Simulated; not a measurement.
The geometry is COD entry 1538775, unchecked; take it as a test cell.

A run on ZnPd: DFT, PBE, all-electron LAPW, scalar-relativistic. The input:

```yaml
crystal:
  lattice:
    - [2.8991378029, 0.0, 0.0]
    - [0.0, 2.8991378029, 0.0]
    - [0.0, 0.0, 3.346]
  atoms:
    - { symbol: Zn, position: [0.5, 0.5, 0.5] }
    - { symbol: Pd, position: [0.0, 0.0, 0.0] }
kpoints:
  mp_grid: { grid: [13, 13, 11] }
scf:
  occupations: { method: fermi_dirac, width: 0.05 }
hamiltonian:
  xc: pbe
  pseudopotentials:
    kind: all_electron
    lapw: { basis_error: 0.0005, muffin_tin_radii: { Zn: 1.482, Pd: 1.482 } }
output:
  forces: true
  stress: true
  eigenvalues: true
```

Q: Can this result be used?

A: No. The input was rejected before any iteration. The typed spheres overlap: twice 1.482 Å exceeds the shortest distance, 2.646 Å; smaller radii, or none typed, cure it. It says:
```
Error: `kind: all_electron` solves this crystal on LAPW (the input types lapw, or this build lists no dataset of some species for it), and no LAPW basis is found for it: the given muffin-tin radii of Zn and Zn, or the smallest supported ones, add up to 2.964 Å, and 2.899 Å are free between these atoms; give smaller radii, or leave one out; where each species has a listed dataset, leave lapw and dirac_shells out and run without spin–orbit coupling, or set another kind (and leave the keys of all_electron out)
```

The run behind this (2 atoms in its input) lasted 0.12 s of wall time on one thread (processor not recorded). The program was a development build.
